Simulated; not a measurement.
**Does relaxation matter for the field gradients of SiBr4 with hydrogen replacing Br?**

Start: a supercell of SiBr4 (space group P2_1/c) built from an entry of the Crystallography Open Database (COD; perhaps a calculated or model structure), with all atoms left at the host's positions.

```cif
data_structure
_symmetry_space_group_name_H-M 'P 1'
_symmetry_Int_Tables_number 1
_cell_length_a 10.1319
_cell_length_b 13.4004
_cell_length_c 10.2389
_cell_angle_alpha 90.000
_cell_angle_beta 102.665
_cell_angle_gamma 90.000
_cell_volume 1356.33
loop_
_atom_site_label
_atom_site_type_symbol
_atom_site_fract_x
_atom_site_fract_y
_atom_site_fract_z
_atom_site_occupancy
Si1 Si 0.24580 0.28990 0.64080 1
Si2 Si 0.24580 0.78990 0.64080 1
Si3 Si 0.75420 0.03990 0.85920 1
Si4 Si 0.75420 0.53990 0.85920 1
Si5 Si 0.75420 0.21010 0.35920 1
Si6 Si 0.75420 0.71010 0.35920 1
Si7 Si 0.24580 0.46010 0.14080 1
Si8 Si 0.24580 0.96010 0.14080 1
H9 H 0.19159 0.44319 0.58303 1
Br10 Br 0.19159 0.94319 0.58303 1
Br11 Br 0.80841 0.19319 0.91697 1
Br12 Br 0.80841 0.69319 0.91697 1
Br13 Br 0.80841 0.05681 0.41697 1
Br14 Br 0.80841 0.55681 0.41697 1
Br15 Br 0.19159 0.30681 0.08303 1
Br16 Br 0.19159 0.80681 0.08303 1
Br17 Br 0.29450 0.21060 0.47221 1
Br18 Br 0.29450 0.71060 0.47221 1
Br19 Br 0.70550 0.46060 0.02779 1
Br20 Br 0.70550 0.96060 0.02779 1
Br21 Br 0.70550 0.28940 0.52779 1
Br22 Br 0.70550 0.78940 0.52779 1
Br23 Br 0.29450 0.03940 0.97221 1
Br24 Br 0.29450 0.53940 0.97221 1
Br25 Br 0.07645 0.21697 0.70036 1
Br26 Br 0.07645 0.71697 0.70036 1
Br27 Br 0.92355 0.46697 0.79964 1
Br28 Br 0.92355 0.96697 0.79964 1
Br29 Br 0.92355 0.28303 0.29964 1
Br30 Br 0.92355 0.78303 0.29964 1
Br31 Br 0.07645 0.03303 0.20036 1
Br32 Br 0.07645 0.53303 0.20036 1
Br33 Br 0.42050 0.28888 0.80772 1
Br34 Br 0.42050 0.78888 0.80772 1
Br35 Br 0.57950 0.03888 0.69228 1
Br36 Br 0.57950 0.53888 0.69228 1
Br37 Br 0.57950 0.21112 0.19228 1
Br38 Br 0.57950 0.71112 0.19228 1
Br39 Br 0.42050 0.46112 0.30772 1
Br40 Br 0.42050 0.96112 0.30772 1
```

Atom numbers follow the list; atoms alike are taken as one site, whose name carries the number of the first.

The numbers come from a DFT calculation (PBE, plane waves and PAW, scalar-relativistic, 420 eV cutoff, Γ-centred 2×2×2 k-points, Fermi–Dirac smearing 0.01 eV).

The largest force at the start is 3.2 eV/Å. Relaxing the ions at fixed cell moves them by 0.668 Å at most (atom 9, H) and 0.138 Å rms.

```json
{"site": "Si1", "atom": "1", "moved (Å)": "0.091", "first shell before": "3 Br at 2.17 Å", "first shell after": "1 H at 1.48 Å, 3 Br at 2.21 Å", "V_zz before (10²¹ V/m²)": "0.70", "η before": "0.06"}
{"site": "H", "atom": "9", "moved (Å)": "0.668", "first shell before": "1 Si at 2.17 Å", "first shell after": "1 Si at 1.48 Å", "V_zz before (10²¹ V/m²)": "-0.079", "η before": "0.03"}
{"site": "Br12", "atom": "12", "moved (Å)": "0.045", "first shell before": "1 Si at 2.17 Å", "first shell after": "1 Si at 2.21 Å", "V_zz before (10²¹ V/m²)": "48.0", "η before": "0.01"}
{"site": "Br13", "atom": "13", "moved (Å)": "0.052", "first shell before": "1 Si at 2.17 Å", "first shell after": "1 Si at 2.21 Å", "V_zz before (10²¹ V/m²)": "47.9", "η before": "0.01"}
{"site": "Br15", "atom": "15", "moved (Å)": "0.032", "first shell before": "1 Si at 2.17 Å", "first shell after": "1 Si at 2.21 Å", "V_zz before (10²¹ V/m²)": "47.8", "η before": "0.01"}
{"site": "Br17", "atom": "17", "moved (Å)": "0.090", "first shell before": "1 Si at 2.17 Å", "first shell after": "1 Si at 2.21 Å", "V_zz before (10²¹ V/m²)": "47.9", "η before": "0.07"}
{"site": "Br21", "atom": "21", "moved (Å)": "0.131", "first shell before": "1 Si at 2.17 Å", "first shell after": "1 Si at 2.21 Å", "V_zz before (10²¹ V/m²)": "48.1", "η before": "0.02"}
{"site": "Br25", "atom": "25", "moved (Å)": "0.077", "first shell before": "1 Si at 2.17 Å", "first shell after": "1 Si at 2.21 Å", "V_zz before (10²¹ V/m²)": "47.6", "η before": "0.06"}
{"site": "Br29", "atom": "29", "moved (Å)": "0.171", "first shell before": "1 Si at 2.17 Å", "first shell after": "1 Si at 2.21 Å", "V_zz before (10²¹ V/m²)": "47.8", "η before": "0.01"}
{"site": "Br33", "atom": "33", "moved (Å)": "0.090", "first shell before": "1 Si at 2.17 Å", "first shell after": "1 Si at 2.21 Å", "V_zz before (10²¹ V/m²)": "48.0", "η before": "0.05"}
```

Problem. How do the gradients change?

Solution. 

| site | atom | V_zz after | η after | change of V_zz |
| --- | --- | --- | --- | --- |
| Si1 | 1 | -5.28 | 0.02 | -5.98 |
| H | 9 | 1.36 | 0.00 | +1.44 |
| Br12 | 12 | 50.7 | 0.01 | +2.72 |
| Br13 | 13 | 50.6 | 0.01 | +2.71 |
| Br15 | 15 | 50.7 | 0.02 | +2.91 |
| Br17 | 17 | 48.2 | 0.01 | +0.24 |
| Br21 | 21 | 50.7 | 0.03 | +2.63 |
| Br25 | 25 | 47.6 | 0.03 | +0.03 |
| Br29 | 29 | 50.2 | 0.02 | +2.43 |
| Br33 | 33 | 48.2 | 0.03 | +0.18 |

The largest change of V_zz along a kept axis is on Si1, from 0.70 to -5.28. Small gradients that grow severalfold: H (-0.079 to 1.36). In per cent, |V_zz| changes by 0 to +6 on Br (all sites that start above 0.5, bar those whose gradient vanishes or changes sign or whose main axis turns by over 40°). V_zz changes sign on Si1 (same axis), H (same axis). On Si4, Si3, Si7, Si6, Si5, Si8 (not in the table) the largest principal value lies along another axis in the second run, so the two V_zz can't be compared directly. The table leaves out 30 of the 40 sites, with |V_zz| up to 50.90; their tensors move by 4.07 at most along any direction. The statements above cover all sites. The bond to hydrogen gets shorter (H–Si from 2.17 to 1.48 Å), and the gradient at hydrogen rises steeply with it. The host's own positions weren't relaxed first, so part of the change far from the defect can be the host's relaxation.

The defect repeats with the cell of 40 atoms, so it feels its images: sites between two images don't show the values beside a lone defect, and zeros or small values of η there can come from the images' arrangement. Br and Si carry a gradient in the pure host already, so the values there aren't the defect's effect alone.
Before: The neighbours have not yet relaxed around the defect (largest force 3.2 eV/Å), so the values at and beside it are those of a strained start, not of the defect in a real crystal.

Cost: of two timed runs behind this (inputs of 40 atoms), the shorter took 50 s of wall time and the longer 3.3 min, on 4 threads of Arm Neoverse V2. Launch command: `dft run input.yaml --threads 4 --pin off --max-ram 8192MiB --backend cpu --events-out ev --progress --plain --runs-dir out`. The machines were shared, and the program was a development build.
